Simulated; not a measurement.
# Mg2Ge (Fm-3m): reference runs

Reference runs on Mg2Ge: the cell as given and a disturbed copy.

All numbers are computed with an electronic-structure code; they aren't measurements. Logs are shortened: lines on timing, memory, paths and dates and some standing lists are left out, and cuts for length are marked.

### 1 Starting point

It takes space group Fm-3m (No. 225, cubic). Conventional cell: a = 6.378 Å, b = 6.378 Å, c = 6.378 Å, α = 90.00°, β = 90.00°, γ = 90.00°. Ge (site symmetry m-3m) has 8 Mg at 2.76 Å as nearest neighbours. Mg (site symmetry -43m) is surrounded by 4 Ge at 2.76 Å.

### 2 Single point, PBE

The input, input.yaml:

```yaml
crystal:
  lattice:
    - [0.0, 3.189, 3.189]
    - [3.189, 0.0, 3.189]
    - [3.189, 3.189, 0.0]
  atoms:
    - { symbol: Ge, position: [0.0, 0.0, 0.0] }
    - { symbol: Mg, position: [0.75, 0.75, 0.75] }
    - { symbol: Mg, position: [0.25, 0.25, 0.25] }
kpoints:
  mp_grid: { grid: [7, 7, 7] }
scf:
  occupations: { method: fermi_dirac, width: 0.05 }
hamiltonian:
  xc: pbe
  pseudopotentials: { kind: all_electron, lapw: { basis_error: 0.001 } }
output:
  forces: true
  stress: true
  eigenvalues: true
  populations: true
```

Potentials or basis: all-electron LAPW, scalar-relativistic.

Command:

```bash
$ dft run input.yaml --threads 2 --pin off --max-ram 6144MiB --backend cpu --events-out ev --progress --plain --runs-dir out
```

The program printed:

```text
Warning: RAYON_NUM_THREADS=2 ignored (pool sized by the plan → 2); use --threads N
Ge: projections on atomic orbitals take those of the free atom 1s2 2s2 2p6 3s2 3p6 3d10 4s2 4p2, of charge +0.00 (hamiltonian.pseudopotentials.projection_atoms)
Mg: projections on atomic orbitals take those of the free atom 1s2 2s2 2p6 3s2, of charge +0.00 (hamiltonian.pseudopotentials.projection_atoms)
LAPW: plane waves up to 7.156 Å⁻¹, error target 1.0e-3 eV per atom; small_component_spin mean_spin; Mg in spheres of 1.288 Å, 10 of its electrons in bands, Dirac shells []; Ge in spheres of 1.474 Å, 22 of its electrons in bands, Dirac shells [] (how accurate: hamiltonian.pseudopotentials.lapw.basis_error, Limitations)
Engine: dft, x86_64-unknown-linux-gnu
Pseudopotentials: kind: all_electron
Pseudopotential: Ge, LAPW, valence charge 22, lapw/all_electron/scalar/gaussian/Ge, Koelling and Harmon's equation, gaussian nucleus
Pseudopotential: Mg, LAPW, valence charge 10, lapw/all_electron/scalar/gaussian/Mg, Koelling and Harmon's equation, gaussian nucleus
Functional definition: PBE
  parameter kappa = 0.804
  parameter beta = 0.06672455060314922
  exchange = pbe_x(kappa = kappa, mu = beta*pi^2/3)
  correlation = pbe_c(beta = beta)
Crystal: 3 atoms, lattice volume = 64.862 Å³
Basis set: ecut = 195.11965868682944 eV, 411 PW (Γ), exchange–correlation at level 2
Bands: 26, of which v1, the nominal top of the filled ones, is band 21 counted from 1 (20 counted from 0)
Symmetry: 48 space group operations
Space group: Fm-3m (ITA 225), of the structure as read, at distance tolerance 4.0e-5 Å
k-points: 20 of 343
Non-local potential: Ge, projectors of the file, none
Non-local potential: Mg, projectors of the file, none
Initial density: superposition of atomic densities (chi_scale 0.1, normalization cell, long waves kept (reshape's long-wave potential 0.00 eV rms))
Initial wavefunctions: plane waves of lowest kinetic energy (no species holds an atomic orbital)
Functional: x = pbe(κ = 0.804, μ = 0.2195149727645171), c = pbe(β = 0.06672455060314922)
iter 1 solved again at ethr=3.66e-3 eV; its pass at ethr=1.00e-1 eV (dr2=1.54e0 eV) is discarded
SCF iter   1: F=—  HF=-68020.368465 eV  |F-HF|=—  |Δ(HF+E_count)|=         —  Δρ=3.12e-2  dr2=1.54e0  ethr=3.66e-3  ⟨swp⟩=2.1  Hψ=3509  notcnv=0
preconditioner: auto → none  [insulator: Δε(μ)=0.926 eV  Ē_g=8.340 eV  σ=0.050 eV  W_gap=1.00  n_scr=14 (ndim 8)  ℏωp=13.0 eV  f_vac=0.010  D(μ)=0.00/eV (n_scr^D=0)  ε∞_Penn≈3.4]
iter 2 solved again at ethr=8.37e-5 eV; its pass at ethr=3.66e-3 eV (dr2=3.52e-2 eV) is discarded
SCF iter   2: F=—  HF=-68019.904502 eV  |F-HF|=—  |Δ(HF+E_count)|=   4.64e-1  Δρ=6.65e-3  dr2=3.51e-2  ethr=8.37e-5  ⟨swp⟩=2.1  Hψ=2669  notcnv=0
SCF iter   3: F=—  HF=-68019.894909 eV  |F-HF|=—  |Δ(HF+E_count)|=         —  Δρ=3.26e-3  dr2=1.15e-2  ethr=8.36e-5  ⟨swp⟩=2.0  Hψ=1483  notcnv=0
the basis was enlarged: its passes take 92.8 KiB over the memory plan, 2 of 2 planned eigensolver slots
SCF iter   4: F=—  HF=-68019.893515 eV  |F-HF|=—  |Δ(HF+E_count)|=   1.39e-3  Δρ=8.83e-4  dr2=4.20e-4  ethr=2.73e-5  ⟨swp⟩=2.0  Hψ=1482  notcnv=0
SCF iter   5: F=—  HF=-68019.893139 eV  |F-HF|=—  |Δ(HF+E_count)|=   3.76e-4  Δρ=1.17e-4  dr2=8.64e-6  ethr=9.99e-7  ⟨swp⟩=2.2  Hψ=1486  notcnv=0
SCF iter   6: F=—  HF=-68019.893146 eV  |F-HF|=—  |Δ(HF+E_count)|=   7.52e-6  Δρ=1.57e-5  dr2=1.62e-7  ethr=2.06e-8  ⟨swp⟩=3.0  Hψ=1548  notcnv=0
SCF iter   7: F=-68019.893146 eV  HF=-68019.893146 eV  |F-HF|=6.08e-9  |Δ(HF+E_count)|=   8.57e-9  Δρ=2.47e-6  dr2=3.56e-9  ethr=3.87e-10  ⟨swp⟩=3.0  Hψ=1564  notcnv=0
SCF 1 converged in 7 iterations: F = -68019.893146 eV  dr2 = 3.56e-9
SCF converged after 7 iterations
Free energy (F): -68019.893146 eV
Harris-Foulkes:  -68019.893146 eV  (|F-HF|=6.08e-9)
Internal energy: -68019.892428 eV  (E = F + TS)
E sigma→0 (E₀):  -68019.892787 eV
Entropy (-TS):   -0.000718 eV (-0.239 meV/atom)
Fermi energy:    7.363494 eV
--- Per-component energies (eV) ---
  E_band       = -1767.667236
  E_kinetic    = 69233.106107
  E_xc         = -3066.800982
  E_electrostatic = -134186.197553  (all electrons and nuclei)
  E_smearing   = -0.000718  (= −TS)
  E_closure    = 0.000000  (closes the sum)
  E_atoms      = -68011.578777  (free atoms, spherical and without spin; not in F)
  Σ components = -68019.893146   (vs F -68019.893146, Δ=0.00e0)
  Basis errors (estimates in eV, not in F): energy 3.9e-4 per atom: plane waves 3.5e-4 (2.0e-4 summed), levels above the bands 4.9e-46, relativity 9.5e-9, radial functions 4.4e-5, core shells 1.8e-14; eigenvalues (radial functions only) 3.1e-6; not estimated: angular momenta, meshes, grids; target (lapw.basis_error) 1.0e-3; muffin-tin radii Mg 1.288 Å, Ge 1.474 Å
--- Forces (eV/Å), atoms counted from 1 ---
  atom   1  Ge     0.00000000     0.00000000     0.00000000
  atom   2  Mg    -0.00000000    -0.00000000    -0.00000000
  atom   3  Mg    -0.00000000     0.00000000     0.00000000
  max |Σ_I F_I| component: 4.63e-18 eV/Å
--- Stress (GPa, compression-positive) ---
        1.018077      -0.000000       0.000000
       -0.000000       1.018077       0.000000
        0.000000       0.000000       1.018077
  P = ⅓ Tr σ = 1.0181 GPa (10.181 kbar)
--- Band table (eV; the first three rows and the last of 20) ---
  k-point 0: bands = ["-155.5225", "-102.6484", "-102.6484", "-102.6484", "-68.8497", "-68.8468", "-35.6114", "-35.6114", "-35.6114", "-35.5975", "-35.5975", "-35.5975", "-16.4227", "-16.4227", "-16.4227", "-16.4055", "-16.4055", "-2.5162", "7.2395", "7.2395", "7.2395", "8.2969", "10.0655", "10.0655", "10.0655", "13.3436"]
  k-point 1: bands = ["-155.5225", "-102.6484", "-102.6484", "-102.6484", "-68.8496", "-68.8470", "-35.6107", "-35.6107", "-35.6107", "-35.5983", "-35.5982", "-35.5982", "-16.4227", "-16.4225", "-16.4225", "-16.4054", "-16.4054", "-2.3468", "5.6501", "7.0428", "7.0428", "8.8996", "10.4025", "10.4025", "10.7282", "12.4534"]
  k-point 2: bands = ["-155.5225", "-102.6484", "-102.6484", "-102.6484", "-68.8492", "-68.8474", "-35.6090", "-35.6088", "-35.6088", "-35.6004", "-35.6002", "-35.6002", "-16.4227", "-16.4221", "-16.4221", "-16.4053", "-16.4053", "-1.8868", "3.8147", "6.7218", "6.7218", "8.5575", "10.4152", "10.4152", "12.3171", "12.7878"]
  k-point 19: bands = ["-155.5225", "-102.6484", "-102.6484", "-102.6484", "-68.8483", "-68.8482", "-35.6141", "-35.6129", "-35.6066", "-35.6026", "-35.5964", "-35.5953", "-16.4227", "-16.4219", "-16.4207", "-16.4057", "-16.4048", "-0.8281", "3.4091", "3.5717", "4.9724", "9.1892", "10.9178", "11.5487", "11.7746", "14.7309"]
--- Löwdin populations: 3 sites ---
  site symbol       q [e]
     0     Ge     34.3170
     1     Mg     10.6795
     2     Mg     10.6795
  spilling = 0.005787 (of n_electrons = 56.000000)
```

populations.tsv:

```text
# site	symbol	l	j	q
# orbitals = lowdin
# n_electrons = 56.000000
# spilling = 0.005787
# projection_atom_Ge: 1s2 2s2 2p6 3s2 3p6 3d10 4s2 4p2
# projection_atom_Mg: 1s2 2s2 2p6 3s2
0	Ge	0_1S	-	1.999997
0	Ge	0_2S	-	1.999870
0	Ge	0_3S	-	1.996971
0	Ge	0_4S	-	1.720869
0	Ge	1_2P	-	5.999997
0	Ge	1_3P	-	5.999024
0	Ge	1_4P	-	4.602428
0	Ge	2_3D	-	9.997887
1	Mg	0_1S	-	1.999895
1	Mg	0_2S	-	1.989215
1	Mg	0_3S	-	0.691168
1	Mg	1_2P	-	5.999175
2	Mg	0_1S	-	1.999895
2	Mg	0_2S	-	1.989215
2	Mg	0_3S	-	0.691168
2	Mg	1_2P	-	5.999175
```

Wall time 2.2 s (2 threads of Intel Xeon Platinum 8488C (Sapphire Rapids), shared host); peak memory 0.33 GiB.

Results:

| Item | Value |
| --- | --- |
| Free energy | -68019.8931 eV |
| Pressure | 1.0 GPa |
| Band gap on the k mesh | 0.28 eV, indirect (least direct gap 1.06 eV) |
| Loewdin charges | Ge -2.32; Mg +1.32 e |

Caveat: the atomic charges don't sum to the cell's charge; an odd mesh through Γ misses points on the zone boundary, where band edges often lie.

### 3 Single point, PBE (atoms moved at random, drawn with an rms of 0.05 Å)

Edit input.yaml of step 2 so:

```diff
@@ -6,5 +6,5 @@
   atoms:
-    - { symbol: Ge, position: [0.0, 0.0, 0.0] }
-    - { symbol: Mg, position: [0.75, 0.75, 0.75] }
-    - { symbol: Mg, position: [0.25, 0.25, 0.25] }
+    - { symbol: Ge, position: [-0.007797, -0.000986, 0.008499] }
+    - { symbol: Mg, position: [0.747355, 0.755776, 0.743875] }
+    - { symbol: Mg, position: [0.24822, 0.250636, 0.250466] }
 kpoints:
```

Potentials or basis: all-electron LAPW, scalar-relativistic.

Command:

```bash
$ dft run input.yaml --threads 2 --pin off --max-ram 6144MiB --backend cpu --events-out ev --progress --plain --runs-dir out
```

The program printed:

```text
Warning: RAYON_NUM_THREADS=2 ignored (pool sized by the plan → 2); use --threads N
Ge: projections on atomic orbitals take those of the free atom 1s2 2s2 2p6 3s2 3p6 3d10 4s2 4p2, of charge +0.00 (hamiltonian.pseudopotentials.projection_atoms)
Mg: projections on atomic orbitals take those of the free atom 1s2 2s2 2p6 3s2, of charge +0.00 (hamiltonian.pseudopotentials.projection_atoms)
LAPW: plane waves up to 7.348 Å⁻¹, error target 1.0e-3 eV per atom; small_component_spin mean_spin; Mg in spheres of 1.263 Å, 10 of its electrons in bands, Dirac shells []; Ge in spheres of 1.445 Å, 22 of its electrons in bands, Dirac shells [] (how accurate: hamiltonian.pseudopotentials.lapw.basis_error, Limitations)
Engine: dft, x86_64-unknown-linux-gnu
Pseudopotentials: kind: all_electron
Pseudopotential: Ge, LAPW, valence charge 22, lapw/all_electron/scalar/gaussian/Ge, Koelling and Harmon's equation, gaussian nucleus
[... 57 lines left out ...]
  k-point 0: bands = ["-155.5230", "-102.6491", "-102.6487", "-102.6486", "-68.8497", "-68.8467", "-35.6119", "-35.6116", "-35.6109", "-35.5978", "-35.5972", "-35.5967", "-16.4242", "-16.4230", "-16.4224", "-16.4060", "-16.4059", "-2.5170", "7.2068", "7.2418", "7.2631", "8.2970", "10.0658", "10.0672", "10.0705", "13.3447"]
  k-point 1: bands = ["-155.5230", "-102.6491", "-102.6487", "-102.6486", "-68.8496", "-68.8468", "-35.6113", "-35.6109", "-35.6103", "-35.5985", "-35.5979", "-35.5975", "-16.4242", "-16.4228", "-16.4222", "-16.4059", "-16.4059", "-2.3471", "5.6289", "7.0412", "7.0631", "8.9040", "10.4123", "10.4189", "10.7179", "12.4336"]
  k-point 2: bands = ["-155.5230", "-102.6491", "-102.6487", "-102.6486", "-68.8492", "-68.8472", "-35.6095", "-35.6091", "-35.6086", "-35.6003", "-35.5998", "-35.5995", "-16.4242", "-16.4224", "-16.4218", "-16.4058", "-16.4058", "-1.8853", "3.7945", "6.7161", "6.7391", "8.5643", "10.4266", "10.4511", "12.3088", "12.7549"]
  k-point 171: bands = ["-155.5230", "-102.6491", "-102.6487", "-102.6486", "-68.8487", "-68.8477", "-35.6108", "-35.6075", "-35.6062", "-35.6027", "-35.6019", "-35.5982", "-16.4236", "-16.4224", "-16.4215", "-16.4058", "-16.4056", "-1.1838", "2.5779", "5.2996", "6.2666", "8.8918", "10.0612", "10.6288", "13.0073", "14.0906"]
--- Löwdin populations: 3 sites ---
  site symbol       q [e]
     0     Ge     34.3170
     1     Mg     10.6794
     2     Mg     10.6796
  spilling = 0.005786 (of n_electrons = 56.000000)
```

Run time: 23 s. Hardware: 2 threads of Intel Xeon Platinum 8488C (Sapphire Rapids), shared host; peak memory 0.63 GiB.

What came out:

```yaml
Free_energy: -68019.8873 eV
Pressure: 1.1 GPa
Largest_force: 0.223 eV/Å
Band_gap_on_the_k_mesh: 0.25 eV, indirect (least direct gap 1.03 eV)
Loewdin_charges: Ge -2.32; Mg +1.32 e
```

Forces on the atoms (eV/Å):
```
Ge  -0.122 -0.095  0.161
Mg   0.080  0.122 -0.123
Mg   0.042 -0.027 -0.037
```

Caveat: the atomic charges don't sum to the cell's charge; an odd mesh through Γ misses points on the zone boundary, where band edges often lie.
